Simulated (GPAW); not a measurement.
# LiF (Griceite) (Fm-3m) in GPAW: notebook

One crystal, LiF (Griceite), is run at these levels: PBEsol; tasks: relaxation of cell and atoms.

Everything below comes from runs of GPAW 26.7.0. Logs are shortened: lines on timing, memory, paths and dates and some standing lists are left out, and cuts for length are marked. The log counts tension as positive stress, the text compression.

## Step 1: The crystal as given

Symmetry: Fm-3m, No. 225, cubic system. The conventional cell has a = 4.028 Å, b = 4.028 Å, c = 4.028 Å, α = 90.00°, β = 90.00°, γ = 90.00°. F (site symmetry m-3m) is surrounded by 6 Li at 2.01 Å. Li (site symmetry m-3m) has 6 F at 2.01 Å as nearest neighbours.

## Step 2: Relaxation of cell and atoms, PBEsol

run.py

```python
from ase import Atoms
from ase.filters import FrechetCellFilter
from ase.io import write
from ase.optimize import BFGS
from gpaw import GPAW, PW, setup_paths

setup_paths.insert(0, '.')

atoms = Atoms(['F', 'Li'],
              cell=[[0.0, 2.014, 2.014],
                    [2.014, 0.0, 2.014],
                    [2.014, 2.014, 0.0]],
              scaled_positions=[[0.5, 0.5, 0.5],
                                [0.0, 0.0, 0.0]],
              pbc=True)

calc = GPAW(mode=PW(800),
            xc='PBEsol',
            kpts={'size': (11, 11, 11), 'gamma': True},
            occupations={'name': 'fermi-dirac', 'width': 0.05},
            nbands=11,
            convergence={'density': 1e-05, 'forces': 0.0001},
            maxiter=150,
            txt='gpaw.txt')
atoms.calc = calc
opt = BFGS(FrechetCellFilter(atoms), trajectory='relax.traj', logfile='-')
done = opt.run(fmax=0.02, steps=60)
calc.write('gs.gpw')
write('result.traj', atoms)
print('Converged:', done)
print('Cell:', atoms.cell.cellpar().round(4))
print('Volume:', round(atoms.get_volume(), 4))
print(atoms.get_scaled_positions().round(5))
```

Potentials or basis: PAW data sets generated in the run's folder for this functional, pw.

Command:

```sh
$ gpaw-setup -f PBEsol F Li
$ OMP_NUM_THREADS=1 python run.py
```

gpaw.txt:

```text
__  _  _
 | _ |_)|_||  |
 |__||  | ||/\| - 26.7.0

Input parameters:
  mode=PW(ecut=800.0),
  convergence={'density': 1e-05, 'forces': 0.0001},
  kpts=MonkhorstPack(size=(11, 11, 11), gamma=True),
  maxiter=150,
  nbands=11,
  occupations=Occupations(name='fermi-dirac', width=0.05),
  xc=XC(name='PBEsol')

Diagonalizing LCAO Hamiltonian
Converting LCAO to pw mode

              F

       Li

Atoms  # Å, Bohr magnetons
|   | symbol |        x |        y |        z |    initial magnetic moments |
|---|--------|----------|----------|----------|-----------------------------|
| 0 |      F | 2.014000 | 2.014000 | 2.014000 | ( 0.0000,  0.0000,  0.0000) |
| 1 |     Li | 0.000000 | 0.000000 | 0.000000 | ( 0.0000,  0.0000,  0.0000) |

Unit cell  # Å
| periodic |        x |        y |        z |  lengths |    angles |
|----------|----------|----------|----------|----------|-----------|
|      yes | 0.000000 | 2.014000 | 2.014000 | 2.848226 | 60.000000 |
|      yes | 2.014000 | 0.000000 | 2.014000 | 2.848226 | 60.000000 |
|      yes | 2.014000 | 2.014000 | 0.000000 | 2.848226 | 60.000000 |

Number of symmetries: 48
Symmetry operations  # r_c * U_cc + t_c -> r_c
|    | kind |            matrix            |
|----|------|------------------------------|
|  0 |  σ   |  1, 0, 0,  1, 0,-1,  1,-1, 0 |
|  1 |  C2  |  1, 0, 0,  1,-1, 0,  1, 0,-1 |
|  2 |  E   |  1, 0, 0,  0, 1, 0,  0, 0, 1 |
|  3 |  σ   |  1, 0, 0,  0, 0, 1,  0, 1, 0 |
|  4 |  C4  |  1, 0,-1,  1, 0, 0,  1,-1, 0 |
|  5 |  S6  |  1, 0,-1,  1,-1, 0,  1, 0, 0 |
|  6 |  σ   |  1, 0,-1,  0, 1,-1,  0, 0,-1 |
|  7 |  C3  |  1, 0,-1,  0, 0,-1,  0, 1,-1 |
|  8 |  S6  |  1,-1, 0,  1, 0, 0,  1, 0,-1 |
|  9 |  C4  |  1,-1, 0,  1, 0,-1,  1, 0, 0 |
| 10 |  C3  |  1,-1, 0,  0,-1, 1,  0,-1, 0 |
| 11 |  σ   |  1,-1, 0,  0,-1, 0,  0,-1, 1 |
| 12 |  σ   |  0, 1, 0,  1, 0, 0,  0, 0, 1 |
| 13 |  C4  |  0, 1, 0,  0, 1,-1, -1, 1, 0 |
[... 167 lines left out ...]
SCF iterations
|iter     | |      energy | eigst |  dens |force |
|---------|-|-------------|-------|-------|------|
|iter:   1| |   -9.931141 | -0.31 |       |      |
|iter:   2| |   -9.883000 | -2.50 | -1.10 |      |
|iter:   3| |   -9.774442 | -1.21 | -1.14 |      |
|iter:   4| |   -9.786141 | -3.64 | -1.58 |      |
|iter:   5| |   -9.790846 | -3.64 | -1.89 |      |
|iter:   6| |   -9.790874 | -5.45 | -3.01 |      |
|iter:   7| |   -9.790882c| -6.19 | -3.35 |      |
|iter:   8| |   -9.790882c| -7.71c| -4.74 |      |
|iter:   9| |   -9.790882c| -8.27c| -5.09c|      |
|iter:  10| |   -9.790882c| -9.50c| -6.58c|-24.32c|

Converged in 10 steps
Energy contributions relative to reference atoms: (reference = -2907.049018)

Energy contributions:
  Kinetic:          10.834039
  Coulomb:         -10.826200
  Zero:              0.088190
  External:          0.000000
  Xc:               -9.886910
  Entropy:          -0.000000
  Spinorbit:         0.000000
  ----------------------------
  Free energy:      -9.790882
  Extrapolated:     -9.790882
[... 19 lines left out ...]
Gap: 8.882 eV
Transition (v -> c):
  (s=0, k=0, n=3, [0.00, 0.00, 0.00]) -> (s=0, k=0, n=4, [0.00, 0.00, 0.00])
No difference between direct/indirect transitions

Stress tensor  # eV/Ang^3
|        x |        y |        z |
|----------|----------|----------|
| 0.015627 | 0.000000 | 0.000000 |
| 0.000000 | 0.015627 | 0.000000 |
| 0.000000 | 0.000000 | 0.015627 |

Forces  # eV/Ang
|       x |        y |       z |
|---------|----------|---------|
| 0.00000 | -0.00000 | 0.00000 |  # F    0
| 0.00000 | -0.00000 | 0.00000 |  # Li   1

Interpolating wave functions to new cell

              F

       Li

Atoms  # Å, Bohr magnetons
|   | symbol |         x |         y |        z |    initial magnetic moments |
|---|--------|-----------|-----------|----------|-----------------------------|
| 0 |      F |  2.012164 |  2.012164 | 2.012164 | ( 0.0000,  0.0000,  0.0000) |
| 1 |     Li | -0.000000 | -0.000000 | 0.000000 | ( 0.0000,  0.0000,  0.0000) |

Unit cell  # Å
| periodic |         x |         y |         z |  lengths |    angles |
|----------|-----------|-----------|-----------|----------|-----------|
|      yes | -0.000000 |  2.012164 |  2.012164 | 2.845630 | 60.000000 |
|      yes |  2.012164 | -0.000000 |  2.012164 | 2.845630 | 60.000000 |
|      yes |  2.012164 |  2.012164 | -0.000000 | 2.845630 | 60.000000 |

Number of symmetries: 48
Symmetry operations  # r_c * U_cc + t_c -> r_c
|    | kind |            matrix            |
|----|------|------------------------------|
|  0 |  σ   |  1, 0, 0,  1, 0,-1,  1,-1, 0 |
|  1 |  C2  |  1, 0, 0,  1,-1, 0,  1, 0,-1 |
|  2 |  E   |  1, 0, 0,  0, 1, 0,  0, 0, 1 |
|  3 |  σ   |  1, 0, 0,  0, 0, 1,  0, 1, 0 |
|  4 |  C4  |  1, 0,-1,  1, 0, 0,  1,-1, 0 |
|  5 |  S6  |  1, 0,-1,  1,-1, 0,  1, 0, 0 |
|  6 |  σ   |  1, 0,-1,  0, 1,-1,  0, 0,-1 |
|  7 |  C3  |  1, 0,-1,  0, 0,-1,  0, 1,-1 |
|  8 |  S6  |  1,-1, 0,  1, 0, 0,  1, 0,-1 |
|  9 |  C4  |  1,-1, 0,  1, 0,-1,  1, 0, 0 |
| 10 |  C3  |  1,-1, 0,  0,-1, 1,  0,-1, 0 |
| 11 |  σ   |  1,-1, 0,  0,-1, 0,  0,-1, 1 |
| 12 |  σ   |  0, 1, 0,  1, 0, 0,  0, 0, 1 |
| 13 |  C4  |  0, 1, 0,  0, 1,-1, -1, 1, 0 |
[... 167 lines left out ...]
SCF iterations
|iter     | |      energy | eigst |  dens |force |
|---------|-|-------------|-------|-------|------|
|iter:   1| |   -9.791485 | -2.74 |       |      |
|iter:   2| |   -9.791324 | -5.20 | -2.48 |      |
|iter:   3| |   -9.790888c| -3.57 | -2.55 |      |
|iter:   4| |   -9.790896c| -6.36 | -3.61 |      |
|iter:   5| |   -9.790901c| -7.07 | -3.85 |      |
|iter:   6| |   -9.790901c| -8.07c| -5.27c|      |
|iter:   7| |   -9.790901c| -8.77c| -5.68c|-24.28c|

Converged in 7 steps
Energy contributions relative to reference atoms: (reference = -2907.049018)

Energy contributions:
  Kinetic:          10.900804
  Coulomb:         -10.875060
  Zero:              0.088285
  External:          0.000000
  Xc:               -9.904930
  Entropy:          -0.000000
  Spinorbit:         0.000000
  ----------------------------
  Free energy:      -9.790901
  Extrapolated:     -9.790901
[... 19 lines left out ...]
Gap: 8.906 eV
Transition (v -> c):
  (s=0, k=0, n=3, [0.00, 0.00, 0.00]) -> (s=0, k=0, n=4, [0.00, 0.00, 0.00])
No difference between direct/indirect transitions

Stress tensor  # eV/Ang^3
|         x |         y |         z |
|-----------|-----------|-----------|
|  0.014453 | -0.000000 |  0.000000 |
| -0.000000 |  0.014453 | -0.000000 |
|  0.000000 | -0.000000 |  0.014453 |

Forces  # eV/Ang
|       x |        y |        z |
|---------|----------|----------|
| 0.00000 |  0.00000 | -0.00000 |  # F    0
| 0.00000 | -0.00000 |  0.00000 |  # Li   1

Interpolating wave functions to new cell

              F

       Li

Atoms  # Å, Bohr magnetons
|   | symbol |         x |         y |        z |    initial magnetic moments |
|---|--------|-----------|-----------|----------|-----------------------------|
| 0 |      F |  1.990476 |  1.990476 | 1.990476 | ( 0.0000,  0.0000,  0.0000) |
| 1 |     Li | -0.000000 | -0.000000 | 0.000000 | ( 0.0000,  0.0000,  0.0000) |

Unit cell  # Å
| periodic |         x |         y |        z |  lengths |    angles |
|----------|-----------|-----------|----------|----------|-----------|
|      yes | -0.000000 |  1.990476 | 1.990476 | 2.814958 | 60.000000 |
|      yes |  1.990476 | -0.000000 | 1.990476 | 2.814958 | 60.000000 |
|      yes |  1.990476 |  1.990476 | 0.000000 | 2.814958 | 60.000000 |

Number of symmetries: 48
Symmetry operations  # r_c * U_cc + t_c -> r_c
|    | kind |            matrix            |
|----|------|------------------------------|
|  0 |  σ   |  1, 0, 0,  1, 0,-1,  1,-1, 0 |
|  1 |  C2  |  1, 0, 0,  1,-1, 0,  1, 0,-1 |
|  2 |  E   |  1, 0, 0,  0, 1, 0,  0, 0, 1 |
|  3 |  σ   |  1, 0, 0,  0, 0, 1,  0, 1, 0 |
|  4 |  C4  |  1, 0,-1,  1, 0, 0,  1,-1, 0 |
|  5 |  S6  |  1, 0,-1,  1,-1, 0,  1, 0, 0 |
|  6 |  σ   |  1, 0,-1,  0, 1,-1,  0, 0,-1 |
|  7 |  C3  |  1, 0,-1,  0, 0,-1,  0, 1,-1 |
|  8 |  S6  |  1,-1, 0,  1, 0, 0,  1, 0,-1 |
|  9 |  C4  |  1,-1, 0,  1, 0,-1,  1, 0, 0 |
| 10 |  C3  |  1,-1, 0,  0,-1, 1,  0,-1, 0 |
| 11 |  σ   |  1,-1, 0,  0,-1, 0,  0,-1, 1 |
| 12 |  σ   |  0, 1, 0,  1, 0, 0,  0, 0, 1 |
| 13 |  C4  |  0, 1, 0,  0, 1,-1, -1, 1, 0 |
[... 167 lines left out ...]
SCF iterations
|iter     | |      energy | eigst |  dens |force |
|---------|-|-------------|-------|-------|------|
|iter:   1| |   -9.871582 | -0.61 |       |      |
|iter:   2| |   -9.848845 | -3.05 | -1.41 |      |
|iter:   3| |   -9.786848 | -1.42 | -1.48 |      |
|iter:   4| |   -9.787906 | -4.13 | -2.55 |      |
|iter:   5| |   -9.788415c| -4.95 | -2.79 |      |
|iter:   6| |   -9.788415c| -7.31 | -4.23 |      |
|iter:   7| |   -9.788415c| -8.71c| -4.63 |      |
|iter:   8| |   -9.788415c| -9.67c| -5.63c|      |
|iter:   9| |   -9.788415c|-10.12c| -6.05c|-26.06c|

Converged in 9 steps
Energy contributions relative to reference atoms: (reference = -2907.049018)

Energy contributions:
  Kinetic:          11.703987
  Coulomb:         -11.455448
  Zero:              0.087475
  External:          0.000000
  Xc:              -10.124428
  Entropy:           0.000000
  Spinorbit:         0.000000
  ----------------------------
  Free energy:      -9.788415
  Extrapolated:     -9.788415
[... 19 lines left out ...]
Gap: 9.199 eV
Transition (v -> c):
  (s=0, k=0, n=3, [0.00, 0.00, 0.00]) -> (s=0, k=0, n=4, [0.00, 0.00, 0.00])
No difference between direct/indirect transitions

Stress tensor  # eV/Ang^3
|         x |         y |         z |
|-----------|-----------|-----------|
| -0.000564 |  0.000000 |  0.000000 |
|  0.000000 | -0.000564 |  0.000000 |
|  0.000000 |  0.000000 | -0.000564 |

Forces  # eV/Ang
|        x |       y |       z |
|----------|---------|---------|
| -0.00000 | 0.00000 | 0.00000 |  # F    0
|  0.00000 | 0.00000 | 0.00000 |  # Li   1

# Writing to gs.gpw (mode='')
```

Wall time 38 s (1 thread of Intel Xeon Platinum 8259CL at 2.50GHz (Skylake/Cascade Lake), shared host); peak memory 0.17 GiB.

Results:

```yaml
Free_energy: -9.7884 eV
Relaxed_volume: 7.89 Å³/atom
Relaxed_cell: a = 2.815 Å, b = 2.815 Å, c = 2.815 Å, α = 60.00°, β = 60.00°, γ = 60.00°
Space_group_after_relaxing_to_0.05_Å: Fm-3m (No. 225)
Energy_gained_by_relaxing: -1.2 meV/atom
Ionic_steps: 3
Pressure_after_relaxing: 0.1 GPa
Band_gap_on_the_k_mesh: 9.20 eV, direct
```

Step by step:
```csv
step,energy change (eV),largest force (eV/Å),pressure (GPa),volume (Å³)
1,0.0000,0.0000,-2.50,16.34
2,0.0000,0.0000,-2.32,16.29
3,0.0025,0.0000,0.09,15.77
```

Final structure:
```cif
data_structure
_symmetry_space_group_name_H-M 'P 1'
_symmetry_Int_Tables_number 1
_cell_length_a 2.8150
_cell_length_b 2.8150
_cell_length_c 2.8150
_cell_angle_alpha 60.000
_cell_angle_beta 60.000
_cell_angle_gamma 60.000
_cell_volume 15.77
loop_
_atom_site_label
_atom_site_type_symbol
_atom_site_fract_x
_atom_site_fract_y
_atom_site_fract_z
_atom_site_occupancy
F1 F 0.50000 0.50000 0.50000 1
Li1 Li 0.00000 0.00000 0.00000 1
```

Caveat: the data sets keep Ga 3d, Li 1s and Be 1s frozen, and some such compounds lay over 1.5 % in volume off other programs; the real-space grid changes only in steps as the cell moves; an odd mesh through Γ misses points on the zone boundary, where band edges often lie.

## Step 3: Relaxation of cell and atoms, PBEsol, target pressure 2 GPa, at which the enthalpy is minimised

run.py: that of step 2 with these lines changed.

```diff
@@ -4,2 +4,3 @@
 from ase.optimize import BFGS
+from ase.units import GPa
 from gpaw import GPAW, PW, setup_paths
@@ -25,3 +26,3 @@
 atoms.calc = calc
-opt = BFGS(FrechetCellFilter(atoms), trajectory='relax.traj', logfile='-')
+opt = BFGS(FrechetCellFilter(atoms, scalar_pressure=2 * GPa), trajectory='relax.traj', logfile='-')
 done = opt.run(fmax=0.02, steps=60)
```

Potentials or basis: PAW data sets generated in the run's folder for this functional, pw.

Command:

```sh
$ gpaw-setup -f PBEsol F Li
$ OMP_NUM_THREADS=1 python run.py
```

Run time: 39 s. Hardware: 1 thread of Intel Xeon Platinum 8259CL at 2.50GHz (Skylake/Cascade Lake), shared host; peak memory 0.17 GiB.

It converged, with:

- Free energy: -9.7802 eV
- Relaxed volume: 7.68 Å³/atom
- Relaxed cell: a = 2.790 Å, b = 2.790 Å, c = 2.790 Å, α = 60.00°, β = 60.00°, γ = 60.00°
- Space group after relaxing (to 0.05 Å): Fm-3m (No. 225)
- Energy change on relaxing (the enthalpy is what falls): +5.3 meV/atom
- Ionic steps: 3
- Pressure after relaxing: 2.3 GPa
- Band gap on the k mesh: 9.44 eV, direct

The path:
| step | energy change (eV) | largest force (eV/Å) | pressure (GPa) | volume (Å³) |
| --- | --- | --- | --- | --- |
| 1 | 0.0000 | 0.0000 | -2.50 | 16.34 |
| 2 | -0.0001 | 0.0000 | -2.17 | 16.26 |
| 3 | 0.0107 | 0.0000 | 2.31 | 15.36 |

Final structure:
```
F Li
1.0
     0.00000    1.97297    1.97297
     1.97297    0.00000    1.97297
     1.97297    1.97297    0.00000
F Li
1 1
Direct
  0.50000 0.50000 0.50000
  0.00000 0.00000 0.00000
```

Levels at points of the mesh, in eV from the valence-band top:
```
           k point  band 1  band 2  band 3  band 4  band 5  band 6  band 7
(0.00, 0.00, 0.00)  -20.12    0.00    0.00    0.00    9.44   24.67   24.67
```

Caveat: the data sets keep Ga 3d, Li 1s and Be 1s frozen, and some such compounds lay over 1.5 % in volume off other programs; the real-space grid changes only in steps as the cell moves; an odd mesh through Γ misses points on the zone boundary, where band edges often lie.

(Continued in part 2 of 2.)
